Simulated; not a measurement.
Ti₅Ge₃: pressure against volume

Reference cell: a COD entry whose atoms were relaxed with PBE, the cell held.

```xyz
16
Lattice="7.5370 0.0000 0.0000 -3.7685 6.5272 0.0000 0.0000 0.0000 5.2230" Properties=species:S:1:pos:R:3 pbc="T T T"
Ti    0.0000    4.3515    0.0000
Ti    3.7685    2.1757    2.6115
Ti    3.7685    2.1757    0.0000
Ti    0.0000    4.3515    2.6115
Ti    1.8831    0.0000    1.3057
Ti    0.9416    1.6308    3.9173
Ti   -0.9416    1.6308    1.3057
Ti    5.6539    0.0000    3.9173
Ti    2.8269    4.8964    1.3057
Ti   -2.8269    4.8964    3.9173
Ge    4.5987    0.0000    1.3057
Ge    2.2994    3.9826    3.9173
Ge   -2.2994    3.9826    1.3057
Ge    2.9383    0.0000    3.9173
Ge    1.4691    2.5446    1.3057
Ge   -1.4691    2.5446    3.9173
```

Atom numbers follow the list; atoms alike are taken as one site, whose name carries the number of the first.

The numbers come from a DFT calculation (PBE, plane waves and PAW, scalar-relativistic, 420 eV cutoff, Γ-centred 6×6×7 k-points, Fermi–Dirac smearing 0.05 eV).

The cell is scaled uniformly, and the ions relax again at each size.

```
V/V₀  pressure (GPa)
0.94               ?
0.96             7.8
0.98             4.5
1.00             1.6
1.02            -1.0
1.04            -3.3
1.06            -5.4
```

(1) Estimate the row at V/V₀ = 0.94 and the bulk modulus.

## Answers

(1) pressure (GPa): 11.3. Worked: a parabola in ln(V/V₀) through the other 6 rows gives 11.3 GPa there. It crosses zero pressure at V/V₀ = 1.012, the equilibrium volume of this functional, where the bulk modulus is B = −dP/d ln V = 131 GPa. The shape of the cell is held, so in this non-cubic crystal both values are those of uniform scaling, and B is an upper bound to the hydrostatic one.

Time and hardware: 7 timed runs behind this (inputs of 16 atoms) took 28 to 46 s of wall time each (median 40 s), on 4 threads of Intel Xeon Platinum 8375C (Ice Lake). Launch command: `dft run input.yaml --threads 4 --pin off --max-ram 8192MiB --backend cpu --events-out ev --progress --plain --runs-dir out`. The hosts were shared, and the program was a development build.
